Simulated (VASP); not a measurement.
# AgI: equation of state with PBEsol

Crystal: AgI.

```
I Ag
1.0
     0.00000    3.08450    3.08450
     3.08450    0.00000    3.08450
     3.08450    3.08450    0.00000
I Ag
1 1
Direct
  0.50000 0.50000 0.50000
  0.00000 0.00000 0.00000
```

Measurements of this composition are mostly on another form, of space group No. 229.

```json
{"Program": "VASP 6.6.1", "Task": "equation of state", "Functional": "PBEsol", "Potentials or basis": "VASP PAW PBE potentials, release 64 (I, Ag)", "Cutoff": "520 eV", "k mesh": "8 × 8 × 8", "Occupations": "fermi-dirac, width 0.05 eV", "Spin": "no spin polarisation"}
```

- Equilibrium volume: 26.80 Å³/atom (rough: see the caveat)
- Bulk modulus: 47 GPa (rough)

Energy against volume, from the lowest point:
```csv
volume (Å³/atom),energy (meV/atom)
27.586,0.00
28.173,6.09
28.759,14.86
29.346,25.99
29.933,39.13
30.520,54.02
31.107,70.40
```

All runs of the series together: 2.3 min on 1 thread of Intel(R) Xeon(R) Platinum 8488C (Sapphire Rapids), on a shared host.

Caveat: the minimum lies near or beyond the end of the volumes run; the PAW data sets were made with another functional, which shifts forces and pressure a little. The run has no spin-orbit coupling, so splittings on I are missing.
